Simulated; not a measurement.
BaAs2Rh2:

```
Ba Rh As
1.0
    -2.03061    2.03061    6.53015
     2.03061   -2.03061    6.53015
     2.03061    2.03061   -6.53015
Ba Rh As
1 2 2
Direct
  0.00000 0.00000 0.00000
  0.25000 0.75000 0.50000
  0.75000 0.25000 0.50000
  0.64524 0.64524 0.00000
  0.35476 0.35476 0.00000
```

The cell is a database's computed one.

Program: an electronic-structure code. Alike in all runs: task band structure; potentials or basis built-in PAW; cell as given; cutoff (eV) 420; smearing fermi-dirac 0.05 eV.

Question: Order these runs on this cell by their pressure, lowest first.
A. level PBEsol; spin SOC, no magnetisation; k mesh 7 × 7 × 7
B. level RPBE; spin off; k mesh 9 × 9 × 9
C. level PBE; spin SOC, no magnetisation; k mesh 7 × 7 × 7
D. level LDA; spin off; k mesh 9 × 9 × 9

Answer: D (-5.8 GPa), A (-3.2 GPa), C (1.5 GPa), B (3.9 GPa).

Caveats: the PAW data sets come from PBE, with cores solved anew for the run's functional, which leaves a small shift of forces and pressure (some runs).

Time and hardware: 4 timed runs behind this (inputs of 5 atoms) took 21 s to 3.6 min of wall time each, on 2 threads of Intel Xeon Platinum 8259CL (Skylake/Cascade Lake). The hosts were shared with other jobs. The program was a development build.
